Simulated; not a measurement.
# SrGa2: equation of state with PBE

Crystal: SrGa2.

```xyz
3
Lattice="4.3079 0.0000 0.0000 -2.1539 3.7307 0.0000 0.0000 0.0000 4.8005" Properties=species:S:1:pos:R:3 pbc="T T T"
Sr    0.0000    0.0000    0.0000
Ga    2.1539    1.2436    2.4003
Ga    0.0000    2.4871    2.4003
```

The cell comes from a database or a generator and needn't be the stable form of this composition.

```yaml
Program: an electronic-structure code
Task: equation of state
Functional: PBE
Potentials_or_basis: built-in PAW
Cutoff: 420 eV
Density_cutoff: 1680 eV
k_mesh: 7 × 7 × 6
Occupations: fermi-dirac, width 0.05 eV
Spin: no spin polarisation
```

```json
{
 "Equilibrium volume": "26.36 Å³/atom",
 "Bulk modulus at fixed shape and positions": "43 GPa",
 "Pressure derivative of the bulk modulus": "4.5"
}
```

Energy against volume, from the lowest point:
```tsv
volume (Å³/atom)	energy (meV/atom)
24.174	28.57
24.688	16.05
25.203	7.37
25.717	2.13
26.231	0.00
26.746	0.65
27.260	3.79
```

All runs of the series together: 15 s on 2 threads of Arm Neoverse V1, with other jobs on the host.

Caveat: the cell was scaled at fixed shape and fractional positions, which overstates the stiffness of a crystal with free parameters, most of all of layers and chains.
